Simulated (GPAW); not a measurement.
Runs of GPAW 26.7.0 on NiH2O2. It takes space group P-3m1 (No. 164, trigonal). Conventional cell: a = 3.127 Å, b = 3.127 Å, c = 4.606 Å, α = 90.00°, β = 90.00°, γ = 120.00°. Ni (site symmetry -3m) has 6 O at 2.06 Å as nearest neighbours. Around O (site symmetry 3m) lie 1 H at 1.10 Å. Around H (site symmetry 3m) lie 1 O at 1.10 Å. 

| task | level | potentials or basis | k mesh | cutoff (eV) | smearing | response ecut | maxiter | response k mesh | response bands | kernels | gap on the mesh (eV) | pressure (GPa) | moment (μB) | largest force (eV/Å) |
| --- | --- | --- | --- | --- | --- | --- | --- | --- | --- | --- | --- | --- | --- | --- |
| dielectric tensor | LDA | the program's PAW data sets (release 1.2.1) made for this functional, pw | 8 × 8 × 5 | 600 | fermi-dirac 0.001 eV | 80 eV | 150 | 12 × 12 × 7 | 55 | ["RPA"] | 0.53 | - | 2.00 | - |
| band structure | LDA | the program's PAW data sets (release 1.2.1) made for this functional, pw | 7 × 7 × 4 | 800 | fermi-dirac 0.05 eV | - | 150 | - | - | - | (a) | -16.6 | 2.00 | 3.22 |
| single point | LDA | the program's PAW data sets (release 1.2.1) made for this functional, pw | 8 × 8 × 5 | 600 | fermi-dirac 0.05 eV | - | 120 | - | - | - | 0.53 | -21.5 | 2.00 | (b) |
| band structure | PBEsol | PAW data sets generated in the run's folder for this functional, pw | 7 × 7 × 4 | 800 | fermi-dirac 0.05 eV | - | 150 | - | - | - | 0.76 | (c) | 2.00 | 3.47 |

Alike in all rows: spin collinear, ferromagnetic start; cell as given.

Q: Estimate the missing entries.

A: (a) 0.45; (b) 3.23; (c) -11.1.

Caveats: the stock nickel data set gives pressures a few GPa off other programs; a cell with one magnetic atom can't hold antiferromagnetic order, which such compounds often take; an odd mesh through Γ misses points on the zone boundary, where band edges often lie (some runs); forces of over 1 eV/Å show positions far from the minimum, so gaps and moduli don't describe the material at rest (some runs); the gap is small at this level, which inflates the dielectric constant (some runs); the long-wavelength limit can be off by several per cent where d states take part (some runs); the cutoff is short for stress and forces, so pressures can be off by a GPa or more (some runs).

Time and hardware: 4 timed runs behind this (inputs of 5 atoms) took 55 s to 10 min of wall time each, on one thread of Arm Neoverse V1 or Arm Neoverse V2. For example: LDA single point, 55 s; LDA band structure, 3.7 min; PBEsol band structure, 3.7 min. The times give a sense of scale, and aren't a controlled comparison. The hosts were shared, so the times are rough.
